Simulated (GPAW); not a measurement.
# Al3Cu (Pm-3m) in GPAW: further runs

Runs on Al3Cu. Level: PBEsol. Tasks: relaxation of cell and atoms.

Program: GPAW 26.7.0. These are calculated values, not measurements. Logs are shortened: lines on timing, memory, paths and dates and some standing lists are left out, and cuts for length are marked. The log counts tension as positive stress, the text compression.

## (1) The structure

Symmetry: Pm-3m, No. 221, cubic system. The conventional cell has a = 3.924 Å, b = 3.924 Å, c = 3.924 Å, α = 90.00°, β = 90.00°, γ = 90.00°. Cu (site symmetry m-3m) has 12 Al at 2.77 Å as nearest neighbours. Al (site symmetry 4/mmm) has 4 Cu at 2.77 Å and 8 Al at 2.77 Å as nearest neighbours.

The cell comes from a database or a generator and needn't be the stable form of this composition.

## (2) Relaxation of cell and atoms, PBEsol

run.py

```python
from ase import Atoms
from ase.filters import FrechetCellFilter
from ase.io import write
from ase.optimize import BFGS
from gpaw import GPAW, PW, setup_paths

setup_paths.insert(0, '.')

atoms = Atoms(['Cu', 'Al', 'Al', 'Al'],
              cell=[[3.924151, 0.0, 0.0],
                    [0.0, 3.924151, 0.0],
                    [0.0, 0.0, 3.924151]],
              scaled_positions=[[0.0, 0.0, 0.0],
                                [0.5, 0.5, 0.0],
                                [0.5, 0.0, 0.5],
                                [0.0, 0.5, 0.5]],
              pbc=True)

calc = GPAW(mode=PW(600),
            xc='PBEsol',
            kpts={'size': (7, 7, 7), 'gamma': True},
            occupations={'name': 'fermi-dirac', 'width': 0.05},
            nbands=22,
            convergence={'density': 1e-05, 'forces': 0.0001},
            maxiter=150,
            txt='gpaw.txt')
atoms.calc = calc
opt = BFGS(FrechetCellFilter(atoms), trajectory='relax.traj', logfile='-')
done = opt.run(fmax=0.02, steps=60)
calc.write('gs.gpw')
write('result.traj', atoms)
print('Converged:', done)
print('Cell:', atoms.cell.cellpar().round(4))
print('Volume:', round(atoms.get_volume(), 4))
print(atoms.get_scaled_positions().round(5))
```

Potentials or basis: PAW data sets generated in the run's folder for this functional, pw.

Run with:

```console
gpaw-setup -f PBEsol Al Cu
OMP_NUM_THREADS=1 python run.py
```

gpaw.txt:

```text
__  _  _
 | _ |_)|_||  |
 |__||  | ||/\| - 26.7.0

Input parameters:
  mode=PW(ecut=600.0),
  convergence={'density': 1e-05, 'forces': 0.0001},
  kpts=MonkhorstPack(size=(7, 7, 7), gamma=True),
  maxiter=150,
  nbands=22,
  occupations=Occupations(name='fermi-dirac', width=0.05),
  xc=XC(name='PBEsol')

Diagonalizing LCAO Hamiltonian
Converting LCAO to pw mode
   .---------.
  /|         |
 * |         |
 |Al         |
 | |         |
 | .--Al-----.
 |/    Al   /
 Cu--------*

Atoms  # Å, Bohr magnetons
|   | symbol |        x |        y |        z |    initial magnetic moments |
|---|--------|----------|----------|----------|-----------------------------|
| 0 |     Cu | 0.000000 | 0.000000 | 0.000000 | ( 0.0000,  0.0000,  0.0000) |
| 1 |     Al | 1.962076 | 1.962076 | 0.000000 | ( 0.0000,  0.0000,  0.0000) |
| 2 |     Al | 1.962076 | 0.000000 | 1.962076 | ( 0.0000,  0.0000,  0.0000) |
| 3 |     Al | 0.000000 | 1.962076 | 1.962076 | ( 0.0000,  0.0000,  0.0000) |

Unit cell  # Å
| periodic |        x |        y |        z |  lengths |    angles |
|----------|----------|----------|----------|----------|-----------|
|      yes | 3.924151 | 0.000000 | 0.000000 | 3.924151 | 90.000000 |
|      yes | 0.000000 | 3.924151 | 0.000000 | 3.924151 | 90.000000 |
|      yes | 0.000000 | 0.000000 | 3.924151 | 3.924151 | 90.000000 |

Number of symmetries: 48
Symmetry operations  # r_c * U_cc + t_c -> r_c
|    | kind |            matrix            |
|----|------|------------------------------|
|  0 |  E   |  1, 0, 0,  0, 1, 0,  0, 0, 1 |
|  1 |  σ   |  1, 0, 0,  0, 1, 0,  0, 0,-1 |
|  2 |  σ   |  1, 0, 0,  0, 0, 1,  0, 1, 0 |
|  3 |  C4  |  1, 0, 0,  0, 0, 1,  0,-1, 0 |
|  4 |  C4  |  1, 0, 0,  0, 0,-1,  0, 1, 0 |
|  5 |  σ   |  1, 0, 0,  0, 0,-1,  0,-1, 0 |
|  6 |  σ   |  1, 0, 0,  0,-1, 0,  0, 0, 1 |
|  7 |  C2  |  1, 0, 0,  0,-1, 0,  0, 0,-1 |
|  8 |  σ   |  0, 1, 0,  1, 0, 0,  0, 0, 1 |
|  9 |  C2  |  0, 1, 0,  1, 0, 0,  0, 0,-1 |
| 10 |  C3  |  0, 1, 0,  0, 0, 1,  1, 0, 0 |
| 11 |  S6  |  0, 1, 0,  0, 0, 1, -1, 0, 0 |
| 12 |  S6  |  0, 1, 0,  0, 0,-1,  1, 0, 0 |
| 13 |  C3  |  0, 1, 0,  0, 0,-1, -1, 0, 0 |
| 14 |  C4  |  0, 1, 0, -1, 0, 0,  0, 0, 1 |
| 15 |  S4  |  0, 1, 0, -1, 0, 0,  0, 0,-1 |
| 16 |  C3  |  0, 0, 1,  1, 0, 0,  0, 1, 0 |
| 17 |  S6  |  0, 0, 1,  1, 0, 0,  0,-1, 0 |
| 18 |  σ   |  0, 0, 1,  0, 1, 0,  1, 0, 0 |
| 19 |  C4  |  0, 0, 1,  0, 1, 0, -1, 0, 0 |
| 20 |  C2  |  0, 0, 1,  0,-1, 0,  1, 0, 0 |
| 21 |  S4  |  0, 0, 1,  0,-1, 0, -1, 0, 0 |
[... 202 lines left out ...]
|          2 |         3.287 |     2.000 |
|          3 |         3.999 |     2.000 |
|          4 |         3.999 |     2.000 |
|          5 |         3.999 |     2.000 |
|          6 |         5.164 |     2.000 |
|          7 |         5.164 |     2.000 |
[... 8 lines left out ...]
|         16 |        14.524 |     0.000 |
|         17 |        14.524 |     0.000 |
|        ... |               |           |
|         21 |        18.501 |     0.000 |

No gap
No difference between direct/indirect transitions

Stress tensor  # eV/Ang^3
|        x |        y |        z |
|----------|----------|----------|
| 0.012791 | 0.000000 | 0.000000 |
| 0.000000 | 0.012791 | 0.000000 |
| 0.000000 | 0.000000 | 0.012791 |

Forces  # eV/Ang
|       x |        y |        z |
|---------|----------|----------|
| 0.00000 |  0.00000 |  0.00000 |  # Cu   0
| 0.00000 | -0.00000 | -0.00000 |  # Al   1
| 0.00000 |  0.00000 | -0.00000 |  # Al   2
| 0.00000 |  0.00000 |  0.00000 |  # Al   3

Interpolating wave functions to new cell

         Al
            Al
              Al
       Cu

Atoms  # Å, Bohr magnetons
|   | symbol |         x |         y |         z |    initial magnetic moments |
|---|--------|-----------|-----------|-----------|-----------------------------|
| 0 |     Cu |  0.000000 |  0.000000 |  0.000000 | ( 0.0000,  0.0000,  0.0000) |
| 1 |     Al |  1.960722 |  1.960722 | -0.000000 | ( 0.0000,  0.0000,  0.0000) |
| 2 |     Al |  1.960722 | -0.000000 |  1.960722 | ( 0.0000,  0.0000,  0.0000) |
| 3 |     Al | -0.000000 |  1.960722 |  1.960722 | ( 0.0000,  0.0000,  0.0000) |

Unit cell  # Å
| periodic |         x |         y |        z |  lengths |    angles |
|----------|-----------|-----------|----------|----------|-----------|
|      yes |  3.921444 | -0.000000 | 0.000000 | 3.921444 | 90.000000 |
|      yes | -0.000000 |  3.921444 | 0.000000 | 3.921444 | 90.000000 |
|      yes |  0.000000 |  0.000000 | 3.921444 | 3.921444 | 90.000000 |

Number of symmetries: 48
Symmetry operations  # r_c * U_cc + t_c -> r_c
|    | kind |            matrix            |
|----|------|------------------------------|
|  0 |  E   |  1, 0, 0,  0, 1, 0,  0, 0, 1 |
|  1 |  σ   |  1, 0, 0,  0, 1, 0,  0, 0,-1 |
|  2 |  σ   |  1, 0, 0,  0, 0, 1,  0, 1, 0 |
|  3 |  C4  |  1, 0, 0,  0, 0, 1,  0,-1, 0 |
|  4 |  C4  |  1, 0, 0,  0, 0,-1,  0, 1, 0 |
|  5 |  σ   |  1, 0, 0,  0, 0,-1,  0,-1, 0 |
|  6 |  σ   |  1, 0, 0,  0,-1, 0,  0, 0, 1 |
|  7 |  C2  |  1, 0, 0,  0,-1, 0,  0, 0,-1 |
|  8 |  σ   |  0, 1, 0,  1, 0, 0,  0, 0, 1 |
|  9 |  C2  |  0, 1, 0,  1, 0, 0,  0, 0,-1 |
| 10 |  C3  |  0, 1, 0,  0, 0, 1,  1, 0, 0 |
| 11 |  S6  |  0, 1, 0,  0, 0, 1, -1, 0, 0 |
| 12 |  S6  |  0, 1, 0,  0, 0,-1,  1, 0, 0 |
| 13 |  C3  |  0, 1, 0,  0, 0,-1, -1, 0, 0 |
| 14 |  C4  |  0, 1, 0, -1, 0, 0,  0, 0, 1 |
| 15 |  S4  |  0, 1, 0, -1, 0, 0,  0, 0,-1 |
| 16 |  C3  |  0, 0, 1,  1, 0, 0,  0, 1, 0 |
| 17 |  S6  |  0, 0, 1,  1, 0, 0,  0,-1, 0 |
| 18 |  σ   |  0, 0, 1,  0, 1, 0,  1, 0, 0 |
| 19 |  C4  |  0, 0, 1,  0, 1, 0, -1, 0, 0 |
| 20 |  C2  |  0, 0, 1,  0,-1, 0,  1, 0, 0 |
| 21 |  S4  |  0, 0, 1,  0,-1, 0, -1, 0, 0 |
[... 196 lines left out ...]
|          2 |         3.300 |     2.000 |
|          3 |         4.013 |     2.000 |
|          4 |         4.013 |     2.000 |
|          5 |         4.013 |     2.000 |
|          6 |         5.181 |     2.000 |
|          7 |         5.181 |     2.000 |
[... 8 lines left out ...]
|         16 |        14.550 |     0.000 |
|         17 |        14.550 |     0.000 |
|        ... |               |           |
|         21 |        18.544 |     0.000 |

No gap
No difference between direct/indirect transitions

Stress tensor  # eV/Ang^3
|         x |         y |        z |
|-----------|-----------|----------|
|  0.011596 | -0.000000 | 0.000000 |
| -0.000000 |  0.011596 | 0.000000 |
|  0.000000 |  0.000000 | 0.011596 |

Forces  # eV/Ang
|        x |        y |        z |
|----------|----------|----------|
|  0.00000 |  0.00000 |  0.00000 |  # Cu   0
| -0.00000 | -0.00000 |  0.00000 |  # Al   1
|  0.00000 |  0.00000 | -0.00000 |  # Al   2
|  0.00000 |  0.00000 |  0.00000 |  # Al   3

Interpolating wave functions to new cell

         Al
            Al
              Al
       Cu

Atoms  # Å, Bohr magnetons
|   | symbol |        x |         y |         z |    initial magnetic moments |
|---|--------|----------|-----------|-----------|-----------------------------|
| 0 |     Cu | 0.000000 | -0.000000 | -0.000000 | ( 0.0000,  0.0000,  0.0000) |
| 1 |     Al | 1.947918 |  1.947918 |  0.000000 | ( 0.0000,  0.0000,  0.0000) |
| 2 |     Al | 1.947918 |  0.000000 |  1.947918 | ( 0.0000,  0.0000,  0.0000) |
| 3 |     Al | 0.000000 |  1.947918 |  1.947918 | ( 0.0000,  0.0000,  0.0000) |

Unit cell  # Å
| periodic |        x |        y |        z |  lengths |    angles |
|----------|----------|----------|----------|----------|-----------|
|      yes | 3.895836 | 0.000000 | 0.000000 | 3.895836 | 90.000000 |
|      yes | 0.000000 | 3.895836 | 0.000000 | 3.895836 | 90.000000 |
|      yes | 0.000000 | 0.000000 | 3.895836 | 3.895836 | 90.000000 |

Number of symmetries: 48
Symmetry operations  # r_c * U_cc + t_c -> r_c
|    | kind |            matrix            |
|----|------|------------------------------|
|  0 |  E   |  1, 0, 0,  0, 1, 0,  0, 0, 1 |
|  1 |  σ   |  1, 0, 0,  0, 1, 0,  0, 0,-1 |
|  2 |  σ   |  1, 0, 0,  0, 0, 1,  0, 1, 0 |
|  3 |  C4  |  1, 0, 0,  0, 0, 1,  0,-1, 0 |
|  4 |  C4  |  1, 0, 0,  0, 0,-1,  0, 1, 0 |
|  5 |  σ   |  1, 0, 0,  0, 0,-1,  0,-1, 0 |
|  6 |  σ   |  1, 0, 0,  0,-1, 0,  0, 0, 1 |
|  7 |  C2  |  1, 0, 0,  0,-1, 0,  0, 0,-1 |
|  8 |  σ   |  0, 1, 0,  1, 0, 0,  0, 0, 1 |
|  9 |  C2  |  0, 1, 0,  1, 0, 0,  0, 0,-1 |
| 10 |  C3  |  0, 1, 0,  0, 0, 1,  1, 0, 0 |
| 11 |  S6  |  0, 1, 0,  0, 0, 1, -1, 0, 0 |
| 12 |  S6  |  0, 1, 0,  0, 0,-1,  1, 0, 0 |
| 13 |  C3  |  0, 1, 0,  0, 0,-1, -1, 0, 0 |
| 14 |  C4  |  0, 1, 0, -1, 0, 0,  0, 0, 1 |
| 15 |  S4  |  0, 1, 0, -1, 0, 0,  0, 0,-1 |
| 16 |  C3  |  0, 0, 1,  1, 0, 0,  0, 1, 0 |
| 17 |  S6  |  0, 0, 1,  1, 0, 0,  0,-1, 0 |
| 18 |  σ   |  0, 0, 1,  0, 1, 0,  1, 0, 0 |
| 19 |  C4  |  0, 0, 1,  0, 1, 0, -1, 0, 0 |
| 20 |  C2  |  0, 0, 1,  0,-1, 0,  1, 0, 0 |
| 21 |  S4  |  0, 0, 1,  0,-1, 0, -1, 0, 0 |
[... 198 lines left out ...]
|          2 |         3.422 |     2.000 |
|          3 |         4.149 |     2.000 |
|          4 |         4.149 |     2.000 |
|          5 |         4.149 |     2.000 |
|          6 |         5.345 |     2.000 |
|          7 |         5.345 |     2.000 |
[... 8 lines left out ...]
|         16 |        14.791 |     0.000 |
|         17 |        14.791 |     0.000 |
|        ... |               |           |
|         21 |        18.958 |     0.000 |

No gap
No difference between direct/indirect transitions

Stress tensor  # eV/Ang^3
|         x |         y |         z |
|-----------|-----------|-----------|
| -0.000322 | -0.000000 |  0.000000 |
| -0.000000 | -0.000322 |  0.000000 |
|  0.000000 |  0.000000 | -0.000322 |

Forces  # eV/Ang
|        x |        y |       z |
|----------|----------|---------|
| -0.00000 | -0.00000 | 0.00000 |  # Cu   0
|  0.00000 |  0.00000 | 0.00000 |  # Al   1
|  0.00000 | -0.00000 | 0.00000 |  # Al   2
| -0.00000 |  0.00000 | 0.00000 |  # Al   3

# Writing to gs.gpw (mode='')
```

It took 65 s on 1 thread of Intel Xeon Platinum 8259CL at 2.50GHz (Skylake/Cascade Lake), shared host; peak memory 0.2 GiB.

Results:

- Free energy: -16.6382 eV
- Relaxed volume: 14.78 Å³/atom
- Relaxed cell: a = 3.896 Å, b = 3.896 Å, c = 3.896 Å, α = 90.00°, β = 90.00°, γ = 90.00°
- Space group after relaxing (to 0.05 Å): Pm-3m (No. 221)
- Energy gained by relaxing: 2.1 meV/atom
- Ionic steps: 3
- Pressure after relaxing: 0.1 GPa
- Band gap on the k mesh: none (metal or under the smearing width)

Step by step:
| step | energy change (eV) | largest force (eV/Å) | pressure (GPa) | volume (Å³) |
| --- | --- | --- | --- | --- |
| 1 | 0.0000 | 0.0000 | -2.05 | 60.43 |
| 2 | -0.0015 | 0.0000 | -1.86 | 60.30 |
| 3 | -0.0082 | 0.0000 | 0.05 | 59.13 |

Final structure:
```xyz
4
Lattice="3.8958 0.0000 0.0000 0.0000 3.8958 0.0000 0.0000 0.0000 3.8958" Properties=species:S:1:pos:R:3 pbc="T T T"
Cu    0.0000    0.0000    0.0000
Al    1.9479    1.9479    0.0000
Al    1.9479    0.0000    1.9479
Al    0.0000    1.9479    1.9479
```

Levels at points of the mesh, in eV from the Fermi level:
| k point | band 6 | band 7 | band 8 | band 9 | band 10 | band 11 | band 12 | band 13 | band 14 | band 15 |
| --- | --- | --- | --- | --- | --- | --- | --- | --- | --- | --- |
| (0.00, 0.00, 0.00) | -3.54 | -2.35 | -2.35 | -2.35 | -0.51 | 0.58 | 0.58 | 6.56 | 6.56 | 6.56 |

Caveat: with these Cu and Au data sets, volumes or pressures lay over 1.5 % or 2 GPa off other programs in two to four cells of ten; the real-space grid changes only in steps as the cell moves.

(Part 1 of 2 ends here.)
